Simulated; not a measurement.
# What U does to NiO2 (P-3m1)

The source of the geometry is a structure from the Materials Project; atoms and cell stay fixed.

Common settings: PBE, 9×9×5 k mesh, Fermi–Dirac smearing of 0.03 eV. PAW means the program on its default frozen-core files; LAPW is all-electron LAPW. Site moments are integrated in spheres about the atoms, whose radii differ between the methods.

The first input and its command:

```yaml
crystal:
  lattice:
    - [2.798781865, 0.0, 0.0]
    - [-1.3993909325, 2.4238161948, 0.0]
    - [0.0, 0.0, 4.618273]
  atoms:
    - { symbol: Ni, position: [0.0, 0.0, 0.5], spin: 1.5 }
    - { symbol: O, position: [0.6666666667, 0.3333333333, 0.706039] }
    - { symbol: O, position: [0.3333333333, 0.6666666667, 0.293961] }
magnetization:
  spin_polarized: true
kpoints:
  mp_grid: { grid: [9, 9, 5] }
scf:
  occupations: { method: fermi_dirac, width: 0.03 }
hamiltonian:
  xc: pbe
  pseudopotentials: { kind: paw }
output:
  forces: true
  stress: true
  eigenvalues: true
  hubbard: { sites: [{ species: Ni, l: d }] }
  populations: true
```

Command: `dft run input.yaml --threads 2 --pin off --max-ram 6144MiB --backend cpu --events-out ev --progress --plain --runs-dir out`

The input for «U = 3 eV on Ni d, around-mean-field double counting» by LAPW differs from it in these lines, output keys apart:

```diff
-  pseudopotentials: { kind: paw }
+  pseudopotentials: { kind: all_electron, lapw: { basis_error: 0.001 } }
+  hubbard: { sites: [{ species: Ni, l: d, u_eff: 3 }], double_counting: amf }
```

U is Dudarev's effective value on Löwdin-orthogonalised free-atom orbitals with fully localised double counting, unless a row says otherwise (a row with U and J takes Liechtenstein's form); the search for lower states is left at its default. Gaps are Kohn–Sham gaps on the k mesh over both spins.

Without U, PAW counts the shell on its file's own orbitals, so that entry can be offset from the others.

```json
{"run": "no U", "largest site moment PAW (μB)": "0.00", "largest site moment LAPW (μB)": "0.00", "gap PAW (eV)": "1.11", "gap LAPW (eV)": "1.12", "Ni d electrons PAW": "8.27", "electrons LAPW": "8.16", "P PAW (GPa)": "2.9", "P LAPW (GPa)": "2.9"}
{"run": "U = 1 eV on Ni d", "largest site moment PAW (μB)": "0.00", "largest site moment LAPW (μB)": "0.00", "gap PAW (eV)": "1.29", "gap LAPW (eV)": "1.31", "Ni d electrons PAW": "8.17", "electrons LAPW": "8.17", "P PAW (GPa)": "3.0", "P LAPW (GPa)": "3.0"}
{"run": "U = 3 eV on Ni d", "largest site moment PAW (μB)": "0.00", "largest site moment LAPW (μB)": "0.00", "gap PAW (eV)": "1.52", "gap LAPW (eV)": "1.53", "Ni d electrons PAW": "8.18", "electrons LAPW": "8.18", "P PAW (GPa)": "3.2", "P LAPW (GPa)": "3.3"}
{"run": "U = 5 eV on Ni d", "largest site moment PAW (μB)": "0.00", "largest site moment LAPW (μB)": "–", "gap PAW (eV)": "1.51", "gap LAPW (eV)": "–", "Ni d electrons PAW": "8.19", "electrons LAPW": "–", "P PAW (GPa)": "3.6", "P LAPW (GPa)": "–"}
{"run": "U = 3 eV on Ni d, around-mean-field double counting", "largest site moment PAW (μB)": "0.00", "largest site moment LAPW (μB)": "0.00", "gap PAW (eV)": "1.60", "gap LAPW (eV)": "1.61", "Ni d electrons PAW": "8.09", "electrons LAPW": "8.09", "P PAW (GPa)": "2.4", "P LAPW (GPa)": "2.4"}
```

How does the PAW gap respond to U?

From U = 0 to 5 eV it goes from 1.11 to 1.51 eV, a mean slope of 0.08, by way of 1.11, 1.29, 1.52, 1.51 eV. 

Give the eigenvalues of the occupation matrix of Ni1 d for «U = 5 eV on Ni d» by PAW.

Majority spin: 0.56, 0.56, 0.99, 0.99, 0.99. Minority spin: 0.56, 0.56, 0.99, 0.99, 0.99.

The magnetic state is the one that this cell and start allow. It needn't be the compound's measured order, which may need a larger cell or be absent.

Cost: 9 timed runs behind this (inputs of 3 atoms) took 5.8 to 52 s of wall time each (median 26 s), on 2 threads of Intel Xeon Platinum 8259CL (Skylake/Cascade Lake). The hosts were shared with other jobs. The program was a development build.
